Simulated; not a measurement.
MnRh2O4 — quadrupolar parameters

The cell is a Materials Project structure (computed, not necessarily an observed phase).

```cif
data_MnRh2O4
_symmetry_space_group_name_H-M 'Fd-3m:1'
_symmetry_Int_Tables_number 227
_cell_length_a 8.6175
_cell_length_b 8.6175
_cell_length_c 8.6175
_cell_angle_alpha 90.000
_cell_angle_beta 90.000
_cell_angle_gamma 90.000
loop_
_atom_site_label
_atom_site_type_symbol
_atom_site_symmetry_multiplicity
_atom_site_Wyckoff_symbol
_atom_site_fract_x
_atom_site_fract_y
_atom_site_fract_z
Mn Mn 8 b 0.0000 0.0000 0.5000
Rh Rh 16 c 0.3750 0.3750 0.1250
O O 32 e 0.6132 0.3868 0.1132
```

One atom of each set is listed; the run and its k-mesh use a cell of 14 atoms with edges of 6.09, 6.09, 6.09 Å.

Level of theory: DFT, PBE, plane waves and PAW (field gradients read without the response of the frozen cores, which leaves them typically 4 to 6 % off), scalar-relativistic, collinear spin, 420 eV cutoff, Γ-centred 5×5×5 k-points, Fermi–Dirac smearing 0.02 eV. Start moments as typed (μB): 5 on each Mn, none on the rest.

V_zz is the principal component of the electric field gradient with the largest magnitude, η = (V_xx − V_yy)/V_zz and C_Q = eQV_zz/h.

⁵⁵Mn: I = 5/2, Q = 330.0 mb; ¹⁷O: I = 5/2, Q = -25.58 mb. Q values from Pyykkö, Mol. Phys. 116, 1328 (2018).

```csv
site,atoms,first shell,"V_xx, V_yy, V_zz (10²¹ V/m²)",η,C_Q (MHz)
Mn,2,4 O at 2.04 Å,"0.00, 0.00, 0.00",–,0
Rh,4,6 O at 2.06 Å,"1.21, 1.21, -2.42",0.00,–
O,8,"1 Mn at 2.04 Å, 3 Rh at 2.06 Å","0.37, 0.37, -0.73",0.00,0.454
```

An axis of threefold or higher order runs through Rh and O, so V_zz lies along it and η is zero. Mn sits on a cubic site, where every gradient vanishes.

Rh has no stable isotope with a ground-state quadrupole moment in the table, so no C_Q is given.

Runs of this kind can end above the lowest electronic state. Without spin–orbit coupling (the program notes it for Rh) the gradients can shift by some per cent, and by up to a factor of two, as the program warns. With a gap of 0.9 eV on this mesh, small gradients can still move by 0.1 × 10²¹ V/m² or more as the k-mesh gets denser. All moments are parallel here, as the start or the cell imposes; many such compounds order antiparallel, where fields and spin densities carried over to other atoms largely cancel. The magnetic order is the one that the run reached from its start moments, not necessarily the measured one; the program found signs of a lower order.

The run took 77 s of wall time (75 s of CPU time) and 0.69 GiB at its peak, on 1 thread of AMD EPYC (Zen 3) (x86_64; 62 cores open to the job, memory cap 3.0 GiB, no GPU), a shared host with a load of 0.9 a core.
